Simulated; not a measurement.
Ti₃Zn₂O₈ — Ti-49 nuclear quadrupole resonance

Cell: a Materials Project structure (computed, not necessarily an observed phase), atoms as given.

```cif
data_Ti3Zn2O8
_symmetry_space_group_name_H-M 'C2/m'
_symmetry_Int_Tables_number 12
_cell_length_a 10.4981
_cell_length_b 5.9912
_cell_length_c 5.0170
_cell_angle_alpha 90.000
_cell_angle_beta 112.451
_cell_angle_gamma 90.000
loop_
_atom_site_label
_atom_site_type_symbol
_atom_site_symmetry_multiplicity
_atom_site_Wyckoff_symbol
_atom_site_fract_x
_atom_site_fract_y
_atom_site_fract_z
Ti1 Ti 2 c 0.0000 0.0000 0.5000
Ti2 Ti 4 g 0.5000 0.2330 0.0000
Zn Zn 4 i 0.7150 0.0000 0.6519
O6 O 4 i 0.3947 0.0000 0.0733
O8 O 4 i 0.8923 0.0000 0.0785
O10 O 8 j 0.6140 0.7270 0.4100
```

One atom of each set is listed; the run and its k-mesh use a cell of 13 atoms with edges of 6.04, 6.04, 5.02 Å.

Method: Kohn–Sham DFT, r2SCAN, plane waves and PAW, scalar-relativistic, 500 eV cutoff, Γ-centred 5×5×5 k-points, Fermi–Dirac smearing 0.02 eV.

Ti-49: I = 7/2, Q = 247.0 mb (year-2017 value). Static lattice, zero field.

(1) At which frequencies do the Ti-49 NQR lines lie?

(2) And for ⁴⁷Ti (I = 5/2, Q = 302.0 mb) on Ti2?

Answers

(1) For I = 7/2 and η = 0 the lines are |C_Q|/14 times 1, 2 and 3; η shifts the lowest up most. At large η the states mix, and weaker lines appear at sums of the main ones; lines under 5 % of the strongest are left out.

```json
{"site": "Ti1", "atoms": "1", "V_zz (10²¹ V/m²)": "-1.72", "C_Q (MHz)": "-10.3", "η": "0.91", "line frequencies (MHz)": "1.36, 1.82, 2.01"}
{"site": "Ti2", "atoms": "2", "V_zz (10²¹ V/m²)": "2.63", "C_Q (MHz)": "15.7", "η": "0.55", "line frequencies (MHz)": "1.97, 2.06, 3.27, 4.03"}
```

(2) C_Q scales with Q to 19.2 MHz, with lines at 3.70, 5.48 MHz.

At this cell the r2SCAN pressure is -7 GPa, so with r2SCAN the cell would shrink if it were relaxed. The entry's cell may itself be off. The largest force is 0.3 eV/Å, so the atoms aren't at the calculated equilibrium and relaxing them would move these values.

Timing: the run behind this (13 atoms in its input) took 81 s on one thread of Arm Neoverse V1. Command: `dft run input.yaml --threads 1 --pin off --max-ram 2560MiB --backend cpu --events-out ev --progress --plain --runs-dir out`. The host was shared, and the program was a development build.
